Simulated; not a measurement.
# What spin–orbit coupling does to the bands of LiPt

```yaml
crystal:
  lattice:
    - [2.74628, 0.00000, 0.00000]
    - [-1.37314, 2.37835, 0.00000]
    - [0.00000, 0.00000, 4.17047]
  atoms:
    - { symbol: Li, position: [0.00000, 0.00000, 0.50000] }
    - { symbol: Pt, position: [0.66667, 0.33333, 0.00000] }
```

Atoms are numbered in the order listed.

The cell is the one relaxed in the Materials Project (mp-11807), not relaxed further here; entries there can be hypothetical.

Spin polarisation is left out, and whether a magnetic state lies lower isn't shown here.

Levels of theory: DFT, PBE, all-electron LAPW, scalar-relativistic; DFT, PBE, all-electron LAPW, Dirac equation with spin-orbit coupling.

Sampling and basis: a Γ-centred 14×14×8 k mesh, Fermi–Dirac smearing of 0.03 eV, basis error target 0.5 meV/atom, no spin polarisation.

Levels between -6 and 4 eV, each run counted from its own valence-band top where it has a gap, else its Fermi level. Scalar levels are listed once for both spins; with the coupling every spinor state is counted. Levels near the edges of the range can cross them.

**Question.** At Γ (0.000, 0.000, 0.000) the scalar-relativistic levels are -4.61, -3.18 (×2), -0.88 (×2), 0.53. What are they with spin–orbit coupling?

**Answer.** -4.80 (×2), -3.96 (×2), -2.76 (×2), -1.23 (×2), -0.56 (×2), 0.39 (×2).

**Question.** At H (0.333, 0.333, 0.500) the scalar-relativistic levels are -3.92, -3.64, -3.53, -3.39, -1.81, 2.75. What are they with spin–orbit coupling?

**Answer.** -4.37, -4.36, -4.11, -4.05, -3.60, -3.50, -3.31, -3.12, -1.79, -1.74, 2.64 (×2).

**Question.** At K (0.333, 0.333, 0.000) the scalar-relativistic levels are -3.62, -3.59, -3.54, -3.37, -3.05, 3.30, 3.36. What are they with spin–orbit coupling?

**Answer.** -4.24, -4.22, -4.17, -4.04, -3.56, -3.48, -3.25, -3.03, -2.91, -2.85, 3.23, 3.23, 3.25, 3.37.

Run times: of two timed runs behind this (inputs of 2 atoms), the shorter took 39 s of wall time and the longer 5.5 min, on one thread of Arm Neoverse V1 or Intel Xeon 6975P-C (Granite Rapids). Launch command: `dft run input.yaml --threads 1 --pin off --max-ram 2048MiB --backend cpu --events-out ev --progress --plain --runs-dir out`. The hosts were shared, and the program was a development build.
